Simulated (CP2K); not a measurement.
Write the native input for CP2K 2026.2 that does the following.

| Property | Result |
| --- | --- |
| Task | single point |
| Functional | PBE |
| Potentials or basis | GTH_POTENTIALS La GTH-PBE-q11, P GTH-PBE-q5; DZVP-MOLOPT-SR-GTH basis |
| Density cutoff | 6123 eV |
| k mesh | 6 × 6 × 6 |
| Occupations | fermi-dirac, width 0.05 eV |
| Spin | no spin polarisation |
| Hubbard terms | La f U = 6.0 eV |
| SCF solver | diagonalisation with k points |
| Quickstep method | GPW |
| EPS_DEFAULT | 1.0E-9 |
| EPS_SCF | 1.0E-6 |
| MAX_SCF | 100 |
| SCF_GUESS | ATOMIC |
| k points reduced by the point group | yes |
| Mesh centred on Gamma | yes |
| CHOLESKY | OFF |
| EPS_EIGVAL | 1.0E-7 |
| MIXING METHOD | BROYDEN_MIXING |
| MIXING ALPHA | 0.4 |
| NBUFFER | 8 |
| NGRIDS | 4 |
| Basis sets | La DZVP-MOLOPT-SR-GTH-q11, P DZVP-MOLOPT-SR-GTH-q5 |
| Potentials | La GTH-PBE-q11 of GTH_POTENTIALS, P GTH-PBE-q5 of GTH_POTENTIALS |
| ADDED_MOS | [15] |
| PLUS_U_METHOD | MULLIKEN |
| REL_CUTOFF (Ry) | 60 Ry |
| MIXING BETA (1/bohr) | 1.5 1/bohr |
| CUTOFF of the grids | 450 Ry |

The system is LaP.

```
La P
1.0
     4.26032    0.00000    0.00000
     2.13016    3.68954    0.00000
     2.13016    1.22985    3.47854
La P
1 1
Direct
  0.00000 0.00000 0.00000
  0.50000 0.50000 0.50000
```

The input as run:

lap_scf.inp

```
&GLOBAL
  PROJECT lap_scf
  RUN_TYPE ENERGY_FORCE
  PRINT_LEVEL LOW
&END GLOBAL
&FORCE_EVAL
  METHOD QS
  STRESS_TENSOR ANALYTICAL
  &DFT
    BASIS_SET_FILE_NAME BASIS_MOLOPT_UCL
    BASIS_SET_FILE_NAME BASIS_MOLOPT
    POTENTIAL_FILE_NAME GTH_POTENTIALS
    PLUS_U_METHOD MULLIKEN
    &MGRID
      CUTOFF 450
      REL_CUTOFF 60
      NGRIDS 4
    &END MGRID
    &QS
      METHOD GPW
      EPS_DEFAULT 1.0E-9
    &END QS
    &KPOINTS
      SCHEME MONKHORST-PACK 6 6 6
      GAMMA_CENTERED T
      SYMMETRY T
      SYMMETRY_BACKEND SPGLIB
    &END KPOINTS
    &SCF
      SCF_GUESS ATOMIC
      EPS_SCF 1.0E-6
      MAX_SCF 100
      ADDED_MOS 15
      CHOLESKY OFF
      EPS_EIGVAL 1.0E-7
      &DIAGONALIZATION ON
        ALGORITHM STANDARD
      &END DIAGONALIZATION
      &MIXING ON
        METHOD BROYDEN_MIXING
        ALPHA 0.4
        BETA 1.5
        NBUFFER 8
      &END MIXING
      &SMEAR ON
        METHOD FERMI_DIRAC
        ELECTRONIC_TEMPERATURE [K] 580.226
      &END SMEAR
    &END SCF
    &XC
      &XC_FUNCTIONAL
        &GGA_X_PBE
        &END GGA_X_PBE
        &GGA_C_PBE
        &END GGA_C_PBE
      &END XC_FUNCTIONAL
    &END XC
    &PRINT
      &KPOINTS ON
      &END KPOINTS
      &MULLIKEN ON
      &END MULLIKEN
      &MO ON
        ENERGIES T
        OCCUPATION_NUMBERS T
        &EACH
          QS_SCF 0
        &END EACH
        ADD_LAST NUMERIC
      &END MO
      &LOWDIN ON
      &END LOWDIN
      &HIRSHFELD ON
        SHAPE_FUNCTION DENSITY
      &END HIRSHFELD
    &END PRINT
  &END DFT
  &SUBSYS
    &CELL
      A 4.2603183566 0.0000000000 0.0000000000
      B 2.1301591783 3.6895439251 0.0000000000
      C 2.1301591783 1.2298479750 3.4785353719
      PERIODIC XYZ
    &END CELL
    &COORD
      La  0.0000000000 0.0000000000 0.0000000000
      P   4.2603183566 2.4596959500 1.7392676860
    &END COORD
    &KIND La
      BASIS_SET DZVP-MOLOPT-SR-GTH-q11
      POTENTIAL GTH-PBE-q11
      &DFT_PLUS_U
        L 3
        U_MINUS_J [eV] 6.0
      &END DFT_PLUS_U
    &END KIND
    &KIND P
      BASIS_SET DZVP-MOLOPT-SR-GTH-q5
      POTENTIAL GTH-PBE-q5
    &END KIND
    &PRINT
      &ATOMIC_COORDINATES ON
      &END ATOMIC_COORDINATES
      &CELL ON
      &END CELL
    &END PRINT
  &END SUBSYS
  &PRINT
    &FORCES ON
    &END FORCES
    &STRESS_TENSOR ON
    &END STRESS_TENSOR
  &END PRINT
&END FORCE_EVAL
```

Potentials or basis: GTH_POTENTIALS La GTH-PBE-q11, P GTH-PBE-q5; DZVP-MOLOPT-SR-GTH basis.

Command:

```sh
$ OMP_NUM_THREADS=1 cp2k.psmp -i lap_scf.inp -o lap_scf.out
```

It gave:

```
Band gap on the k mesh : none (metal or under the smearing width)
Mulliken charges       : La +0.58; P -0.58 e
Hirshfeld charges      : La +0.25; P -0.25 e
```

Caveat: Mulliken charges move with the basis; this program's U acts on Mulliken populations of all basis functions of the shell, so it isn't the U of plane-wave codes; energies scatter by some meV and the pressure isn't listed; the basis of atomic orbitals isn't converged, which shifts pressures, moduli and gaps; U without spin polarisation on a metal has little footing; the U is typed as a test and isn't derived for this compound.

Wall time 69 s on 1 thread of Intel(R) Xeon(R) Platinum 8488C (Sapphire Rapids), with other jobs on the host, peak memory 0.38 GiB.
